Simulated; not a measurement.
Ba2NF:

```xyz
4
Lattice="4.1082 0.0000 0.0000 0.0000 4.1082 0.0000 0.0000 0.0000 5.5988" Properties=species:S:1:pos:R:3 pbc="T T T"
Ba    2.0541    2.0541    2.7994
Ba    0.0000    0.0000    0.0000
F     2.0541    2.0541    0.0000
N     0.0000    0.0000    2.7994
```

The cell comes from a database or a generator and needn't be the stable form of this composition.

Base run:

* Program: an electronic-structure code
* Functional: HSE06 form with a typed share of exact exchange
* Potentials or basis: built-in PAW
* Cutoff: 420 eV (not typed: the program's choice for these potentials)
* k mesh: 4 × 4 × 3
* Occupations: fermi-dirac, width 0.05 eV
* Spin: no spin polarisation

Its results: band gap on the k mesh 0.16 eV, indirect (least direct gap 0.19 eV); pressure -1.6 GPa.

Question: After a change of settings the same cell gave: band gap on the k mesh 0.49 eV, indirect (least direct gap 0.51 eV); pressure -2.0 GPa. Which change was it?
A. share of exact exchange from 0.2 to 0.4
B. share of exact exchange from 0.2 to 0.15
C. share of exact exchange from 0.2 to 0.3
D. share of exact exchange from 0.2 to 0.25

Answer: C.

Caveats: odd divisions of the mesh miss points on the zone boundary, where band edges often lie, so the gap on the mesh can be too wide; spin-orbit coupling is left out, which moves the levels of the heavy elements; the PAW data sets come from PBE, with cores solved anew for the run's functional, which leaves a small shift of forces and pressure; the thresholds are loose for stress.

Run times: 8 timed runs behind this (inputs of 4 atoms) needed 33 to 64 s of wall time each (median 46 s), on 2 threads of Intel Xeon at 2.7 GHz. Launch command: `dft run input.yaml --threads 2 --pin off --max-ram 5632MiB --backend cpu --events-out ev --progress --plain --runs-dir out`. The hosts were shared, and the program was a development build.
